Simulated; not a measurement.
**La3InN: eigenvalues along the path**

```
CELL_PARAMETERS angstrom
5.12750 0.00000 0.00000
0.00000 5.12750 0.00000
0.00000 0.00000 5.12750
ATOMIC_POSITIONS crystal
La 0.50000 0.50000 0.00000
La 0.00000 0.50000 0.50000
La 0.50000 0.00000 0.50000
In 0.00000 0.00000 0.00000
N 0.50000 0.50000 0.50000
```

Atom numbers follow the list: La1, La2, La3, In4, N5.

The cell is COD entry 1533889, as deposited and not checked against the literature; nothing was relaxed.

No spin–orbit coupling, which matters for the heavy atoms here.

Level of theory: DFT, PBE, all-electron LAPW, scalar-relativistic.

Settings: a Γ-centred 5×5×5 k mesh, Fermi–Dirac smearing of 0.02 eV, basis error target 0.5 meV/atom, no spin polarisation.

Path points, in fractions of the reciprocal vectors: Γ (0.000, 0.000, 0.000), X (0.000, 0.500, 0.000), M (0.500, 0.500, 0.000), R (0.500, 0.500, 0.500). Levels in eV from the Fermi level; bands 36 to 67, counted from the lowest band of the run. The gap is zero.

```
# k(1/Å) point b36 b37 b38 b39 b40 b41 b42 b43 b44 b45 b46 b47 b48 b49 b50 b51 b52 b53 b54 b55 b56 b57 b58 b59 b60 b61 b62 b63 b64 b65 b66 b67
0.000 Γ -17.00 -17.00 -17.00 -16.14 -16.14 -16.14 -15.75 -15.75 -15.75 -13.58 -13.58 -13.58 -13.57 -13.57 -13.57 -5.66 -1.47 -1.47 -1.47 -0.77 -0.77 -0.72 -0.72 -0.72 0.91 0.91 0.91 1.67 2.08 2.08 2.08 2.29
0.077 - -17.00 -16.99 -16.99 -16.15 -16.15 -16.15 -15.78 -15.75 -15.75 -13.58 -13.58 -13.58 -13.57 -13.57 -13.52 -5.63 -1.55 -1.49 -1.49 -0.81 -0.74 -0.71 -0.68 -0.68 0.88 0.90 0.90 1.65 2.08 2.08 2.08 2.28
0.153 - -16.99 -16.97 -16.97 -16.16 -16.16 -16.15 -15.87 -15.77 -15.77 -13.58 -13.58 -13.58 -13.57 -13.57 -13.37 -5.55 -1.79 -1.53 -1.53 -0.92 -0.68 -0.63 -0.61 -0.61 0.80 0.87 0.87 1.61 2.07 2.07 2.07 2.27
0.230 - -16.99 -16.94 -16.94 -16.17 -16.17 -16.16 -16.00 -15.79 -15.79 -13.58 -13.58 -13.58 -13.57 -13.57 -13.17 -5.42 -2.13 -1.59 -1.59 -1.14 -0.64 -0.54 -0.54 -0.45 0.77 0.86 0.86 1.55 2.06 2.06 2.06 2.23
0.306 - -16.98 -16.91 -16.91 -16.19 -16.19 -16.17 -16.13 -15.82 -15.82 -13.58 -13.57 -13.57 -13.57 -13.56 -12.95 -5.25 -2.51 -1.64 -1.64 -1.43 -0.58 -0.51 -0.51 -0.22 0.83 0.94 0.94 1.46 2.04 2.04 2.04 2.18
0.383 - -16.97 -16.87 -16.87 -16.26 -16.22 -16.22 -16.18 -15.84 -15.84 -13.58 -13.57 -13.56 -13.56 -13.56 -12.73 -5.05 -2.88 -1.75 -1.67 -1.67 -0.53 -0.53 -0.52 0.05 0.96 1.09 1.09 1.37 2.00 2.01 2.01 2.09
0.460 - -16.95 -16.83 -16.83 -16.36 -16.25 -16.25 -16.19 -15.86 -15.86 -13.58 -13.56 -13.56 -13.56 -13.55 -12.55 -4.86 -3.17 -2.05 -1.69 -1.69 -0.57 -0.57 -0.47 0.34 1.15 1.28 1.29 1.29 1.93 1.94 1.94 1.98
0.536 - -16.93 -16.80 -16.80 -16.43 -16.27 -16.27 -16.20 -15.88 -15.88 -13.58 -13.56 -13.56 -13.56 -13.55 -12.43 -4.71 -3.36 -2.28 -1.70 -1.70 -0.60 -0.60 -0.43 0.57 1.22 1.35 1.50 1.50 1.84 1.84 1.84 1.86
0.613 X -16.93 -16.79 -16.79 -16.46 -16.28 -16.28 -16.20 -15.88 -15.88 -13.58 -13.56 -13.55 -13.55 -13.55 -12.39 -4.66 -3.43 -2.36 -1.71 -1.71 -0.62 -0.62 -0.42 0.67 1.20 1.47 1.65 1.65 1.73 1.73 1.74 1.82
0.689 - -17.03 -16.78 -16.69 -16.49 -16.30 -16.28 -16.15 -15.89 -15.87 -13.58 -13.56 -13.56 -13.55 -13.55 -12.36 -4.65 -3.44 -2.33 -1.79 -1.73 -0.65 -0.64 -0.37 0.66 1.19 1.43 1.66 1.68 1.73 1.76 1.79 1.83
0.766 - -17.18 -16.76 -16.57 -16.55 -16.32 -16.28 -16.07 -15.92 -15.86 -13.58 -13.56 -13.56 -13.55 -13.55 -12.29 -4.63 -3.48 -2.27 -2.01 -1.77 -0.73 -0.71 -0.23 0.65 1.18 1.35 1.66 1.71 1.78 1.83 1.87 1.88
0.842 - -17.32 -16.72 -16.63 -16.47 -16.32 -16.29 -15.98 -15.96 -15.83 -13.58 -13.56 -13.56 -13.55 -13.55 -12.18 -4.60 -3.53 -2.44 -2.02 -1.83 -0.84 -0.81 -0.02 0.66 1.17 1.25 1.67 1.74 1.86 1.91 1.92 1.96
0.919 - -17.45 -16.70 -16.67 -16.40 -16.32 -16.29 -16.02 -15.90 -15.80 -13.57 -13.57 -13.56 -13.55 -13.55 -12.04 -4.56 -3.60 -2.81 -1.88 -1.83 -0.97 -0.92 0.24 0.70 1.16 1.17 1.68 1.75 1.93 1.96 1.99 2.01
0.996 - -17.56 -16.76 -16.61 -16.36 -16.32 -16.29 -16.09 -15.84 -15.76 -13.57 -13.56 -13.56 -13.55 -13.55 -11.89 -4.53 -3.66 -3.18 -1.92 -1.61 -1.08 -1.02 0.52 0.80 1.12 1.15 1.69 1.76 1.93 1.98 2.02 2.03
1.072 - -17.64 -16.81 -16.54 -16.33 -16.32 -16.29 -16.17 -15.79 -15.73 -13.58 -13.56 -13.56 -13.55 -13.55 -11.76 -4.50 -3.71 -3.48 -1.96 -1.40 -1.17 -1.11 0.79 0.93 1.11 1.15 1.68 1.75 1.81 1.94 1.95 2.07
1.149 - -17.69 -16.84 -16.46 -16.32 -16.32 -16.29 -16.25 -15.76 -15.71 -13.58 -13.56 -13.56 -13.55 -13.55 -11.67 -4.48 -3.74 -3.68 -1.98 -1.24 -1.23 -1.16 1.04 1.08 1.14 1.15 1.63 1.66 1.70 1.88 1.89 2.07
1.225 M -17.71 -16.85 -16.42 -16.32 -16.32 -16.29 -16.29 -15.75 -15.71 -13.58 -13.56 -13.55 -13.55 -13.55 -11.64 -4.47 -3.75 -3.75 -1.98 -1.25 -1.18 -1.18 1.15 1.15 1.17 1.17 1.57 1.58 1.66 1.87 1.87 2.07
1.334 - -17.67 -16.83 -16.50 -16.33 -16.31 -16.29 -16.22 -15.77 -15.72 -13.58 -13.56 -13.56 -13.56 -13.55 -11.71 -4.49 -3.68 -3.67 -1.97 -1.26 -1.21 -1.17 0.96 1.03 1.04 1.18 1.68 1.71 1.76 1.90 1.91 2.05
1.442 - -17.58 -16.77 -16.61 -16.38 -16.30 -16.27 -16.11 -15.85 -15.73 -13.58 -13.56 -13.56 -13.56 -13.55 -11.89 -4.56 -3.46 -3.42 -1.93 -1.41 -1.13 -1.09 0.60 0.77 0.83 1.23 1.82 1.88 1.89 1.95 1.97 1.99
1.550 - -17.45 -16.71 -16.67 -16.46 -16.27 -16.25 -16.01 -15.95 -15.73 -13.57 -13.56 -13.56 -13.56 -13.55 -12.17 -4.71 -3.13 -3.06 -1.88 -1.44 -1.09 -0.92 0.24 0.42 0.66 1.30 1.68 1.86 1.99 2.00 2.03 2.09
1.659 - -17.30 -16.81 -16.59 -16.52 -16.22 -16.22 -16.03 -15.92 -15.74 -13.57 -13.57 -13.57 -13.56 -13.55 -12.51 -4.94 -2.72 -2.63 -1.80 -1.28 -1.03 -0.75 -0.08 0.06 0.58 1.26 1.34 1.79 2.03 2.03 2.03 2.15
1.767 - -17.17 -16.89 -16.74 -16.34 -16.19 -16.15 -16.08 -15.85 -15.74 -13.58 -13.58 -13.57 -13.57 -13.56 -12.87 -5.21 -2.29 -2.19 -1.71 -0.98 -0.96 -0.64 -0.35 -0.26 0.62 0.82 1.26 1.70 2.05 2.05 2.05 2.20
1.875 - -17.07 -16.95 -16.87 -16.22 -16.17 -16.12 -16.00 -15.79 -15.75 -13.58 -13.58 -13.58 -13.57 -13.57 -13.21 -5.45 -1.89 -1.82 -1.60 -0.87 -0.74 -0.64 -0.55 -0.51 0.61 0.75 1.11 1.64 2.07 2.07 2.07 2.25
1.984 - -17.02 -16.98 -16.97 -16.16 -16.15 -16.14 -15.82 -15.76 -15.75 -13.58 -13.58 -13.58 -13.57 -13.57 -13.47 -5.61 -1.59 -1.56 -1.51 -0.80 -0.74 -0.69 -0.66 -0.66 0.76 0.88 0.97 1.65 2.08 2.08 2.08 2.28
2.092 Γ -17.00 -17.00 -17.00 -16.14 -16.14 -16.14 -15.75 -15.75 -15.75 -13.58 -13.58 -13.58 -13.57 -13.57 -13.57 -5.66 -1.47 -1.47 -1.47 -0.77 -0.77 -0.72 -0.72 -0.72 0.91 0.91 0.91 1.67 2.08 2.08 2.08 2.29
2.225 - -17.04 -16.96 -16.96 -16.16 -16.16 -16.13 -15.86 -15.75 -15.75 -13.58 -13.58 -13.58 -13.57 -13.57 -13.42 -5.58 -1.62 -1.58 -1.58 -0.77 -0.77 -0.69 -0.63 -0.63 0.65 0.96 0.96 1.64 2.07 2.07 2.07 2.27
2.357 - -17.15 -16.85 -16.85 -16.22 -16.22 -16.12 -16.09 -15.76 -15.76 -13.58 -13.58 -13.58 -13.56 -13.56 -13.06 -5.35 -1.99 -1.87 -1.87 -0.86 -0.75 -0.75 -0.41 -0.41 0.39 1.09 1.09 1.61 2.06 2.06 2.06 2.23
2.490 - -17.36 -16.71 -16.71 -16.38 -16.29 -16.29 -16.02 -15.76 -15.76 -13.58 -13.58 -13.57 -13.56 -13.56 -12.61 -5.05 -2.46 -2.30 -2.30 -1.32 -0.70 -0.70 -0.10 -0.10 0.57 1.30 1.30 1.62 2.03 2.04 2.04 2.17
2.622 - -17.63 -16.62 -16.62 -16.57 -16.27 -16.27 -15.95 -15.76 -15.76 -13.57 -13.57 -13.57 -13.55 -13.55 -12.15 -4.81 -2.94 -2.79 -2.79 -1.63 -0.60 -0.60 0.27 0.27 0.90 1.51 1.51 1.68 1.98 2.00 2.00 2.11
2.755 - -17.90 -16.70 -16.67 -16.67 -16.11 -16.11 -15.87 -15.75 -15.75 -13.57 -13.57 -13.57 -13.55 -13.55 -11.72 -4.79 -3.38 -3.28 -3.28 -1.51 -0.43 -0.43 0.67 0.67 1.16 1.57 1.57 1.82 1.88 1.96 1.96 2.08
2.888 - -18.13 -16.77 -16.75 -16.75 -15.92 -15.92 -15.80 -15.73 -15.73 -13.58 -13.58 -13.58 -13.56 -13.56 -11.37 -4.93 -3.75 -3.70 -3.70 -0.98 -0.18 -0.18 1.02 1.02 1.28 1.40 1.40 1.73 1.91 1.98 1.98 2.02
3.020 - -18.28 -16.81 -16.81 -16.81 -15.78 -15.78 -15.76 -15.72 -15.72 -13.58 -13.58 -13.58 -13.56 -13.56 -11.14 -5.08 -4.00 -3.98 -3.98 -0.23 0.12 0.12 1.06 1.06 1.20 1.37 1.37 1.57 1.77 1.85 1.85 2.00
3.153 R -18.33 -16.83 -16.83 -16.83 -15.74 -15.74 -15.74 -15.70 -15.70 -13.58 -13.58 -13.58 -13.56 -13.56 -11.06 -5.14 -4.08 -4.08 -4.08 0.32 0.32 0.32 0.89 0.89 0.89 1.51 1.51 1.51 1.72 1.72 1.72 2.00
3.261 - -18.30 -16.82 -16.82 -16.81 -15.77 -15.75 -15.75 -15.72 -15.71 -13.58 -13.58 -13.58 -13.56 -13.56 -11.11 -5.10 -4.06 -4.00 -3.99 -0.03 0.02 0.27 0.94 1.11 1.12 1.40 1.41 1.55 1.74 1.81 1.83 2.00
3.370 - -18.20 -16.80 -16.78 -16.75 -15.89 -15.80 -15.77 -15.75 -15.74 -13.58 -13.58 -13.58 -13.56 -13.56 -11.26 -4.99 -3.99 -3.77 -3.74 -0.55 -0.45 0.17 1.06 1.20 1.23 1.26 1.36 1.67 1.84 1.95 1.99 1.99
3.478 - -18.04 -16.77 -16.72 -16.67 -16.08 -15.86 -15.82 -15.79 -15.77 -13.58 -13.57 -13.57 -13.56 -13.55 -11.49 -4.84 -3.89 -3.43 -3.37 -0.99 -0.92 0.03 0.97 1.03 1.20 1.26 1.35 1.84 1.97 1.98 2.00 2.03
3.586 - -17.83 -16.72 -16.65 -16.58 -16.29 -15.95 -15.87 -15.85 -15.80 -13.57 -13.57 -13.57 -13.55 -13.55 -11.74 -4.71 -3.76 -3.02 -2.93 -1.35 -1.24 -0.13 0.71 0.77 1.21 1.27 1.33 1.95 1.95 1.99 2.00 2.00
3.695 - -17.60 -16.66 -16.56 -16.52 -16.48 -16.04 -15.95 -15.90 -15.83 -13.57 -13.56 -13.56 -13.55 -13.55 -11.99 -4.63 -3.64 -2.59 -2.47 -1.72 -1.24 -0.30 0.31 0.66 1.18 1.26 1.44 1.88 1.92 1.93 1.94 2.09
3.803 - -17.34 -16.65 -16.58 -16.54 -16.46 -16.14 -16.03 -15.91 -15.86 -13.58 -13.56 -13.56 -13.56 -13.55 -12.20 -4.62 -3.53 -2.26 -2.08 -1.96 -1.04 -0.46 -0.06 0.63 1.17 1.31 1.54 1.80 1.85 1.85 1.88 2.00
3.911 - -17.10 -16.75 -16.66 -16.51 -16.36 -16.23 -16.13 -15.89 -15.87 -13.58 -13.56 -13.56 -13.56 -13.55 -12.34 -4.64 -3.46 -2.30 -1.81 -1.81 -0.75 -0.58 -0.32 0.66 1.19 1.41 1.62 1.73 1.74 1.76 1.84 1.84
4.020 X -16.93 -16.79 -16.79 -16.46 -16.28 -16.28 -16.20 -15.88 -15.88 -13.58 -13.56 -13.55 -13.55 -13.55 -12.39 -4.66 -3.43 -2.36 -1.71 -1.71 -0.62 -0.62 -0.42 0.67 1.20 1.47 1.65 1.65 1.73 1.73 1.74 1.82
4.886 R -18.33 -16.83 -16.83 -16.83 -15.74 -15.74 -15.74 -15.70 -15.70 -13.58 -13.58 -13.58 -13.56 -13.56 -11.06 -5.14 -4.08 -4.08 -4.08 0.32 0.32 0.32 0.89 0.89 0.89 1.51 1.51 1.51 1.72 1.72 1.72 2.00
4.963 - -18.32 -16.83 -16.82 -16.82 -15.75 -15.75 -15.74 -15.72 -15.70 -13.58 -13.58 -13.58 -13.56 -13.56 -11.09 -5.12 -4.07 -4.07 -4.01 0.15 0.15 0.25 0.90 1.03 1.03 1.45 1.45 1.52 1.71 1.78 1.78 2.00
5.039 - -18.27 -16.83 -16.79 -16.79 -15.78 -15.78 -15.78 -15.74 -15.70 -13.58 -13.58 -13.58 -13.56 -13.56 -11.16 -5.06 -4.04 -4.04 -3.80 -0.15 -0.15 0.08 0.96 1.25 1.25 1.36 1.36 1.55 1.68 1.92 1.92 2.00
5.116 - -18.18 -16.83 -16.74 -16.74 -15.88 -15.84 -15.84 -15.74 -15.70 -13.58 -13.57 -13.57 -13.56 -13.56 -11.27 -4.97 -3.99 -3.99 -3.49 -0.44 -0.44 -0.18 1.04 1.27 1.27 1.40 1.40 1.60 1.65 1.99 1.99 2.06
5.192 - -18.08 -16.84 -16.68 -16.68 -16.00 -15.91 -15.91 -15.74 -15.70 -13.58 -13.57 -13.57 -13.56 -13.55 -11.38 -4.85 -3.92 -3.92 -3.10 -0.70 -0.70 -0.47 1.14 1.19 1.19 1.43 1.43 1.62 1.66 1.97 1.97 2.07
5.269 - -17.96 -16.84 -16.60 -16.60 -16.14 -16.00 -16.00 -15.75 -15.70 -13.58 -13.56 -13.56 -13.56 -13.55 -11.49 -4.72 -3.86 -3.86 -2.70 -0.91 -0.91 -0.76 1.14 1.14 1.25 1.39 1.39 1.60 1.72 1.93 1.95 2.09
5.346 - -17.84 -16.84 -16.51 -16.51 -16.28 -16.09 -16.09 -15.75 -15.71 -13.58 -13.56 -13.56 -13.56 -13.55 -11.57 -4.60 -3.80 -3.80 -2.34 -1.06 -1.06 -1.01 1.11 1.11 1.31 1.31 1.37 1.58 1.78 1.86 1.93 2.09
5.422 - -17.74 -16.85 -16.41 -16.41 -16.38 -16.20 -16.20 -15.75 -15.71 -13.58 -13.56 -13.56 -13.56 -13.55 -11.62 -4.50 -3.77 -3.77 -2.08 -1.18 -1.15 -1.15 1.12 1.12 1.23 1.23 1.49 1.57 1.75 1.83 1.90 2.07
5.499 M -17.71 -16.85 -16.42 -16.32 -16.32 -16.29 -16.29 -15.75 -15.71 -13.58 -13.56 -13.55 -13.55 -13.55 -11.64 -4.47 -3.75 -3.75 -1.98 -1.25 -1.18 -1.18 1.15 1.15 1.17 1.17 1.57 1.58 1.66 1.87 1.87 2.07
```

Time and hardware: the run behind this (5 atoms in its input) needed 64 s (wall time) on 2 threads (processor not recorded). The program was a development build.
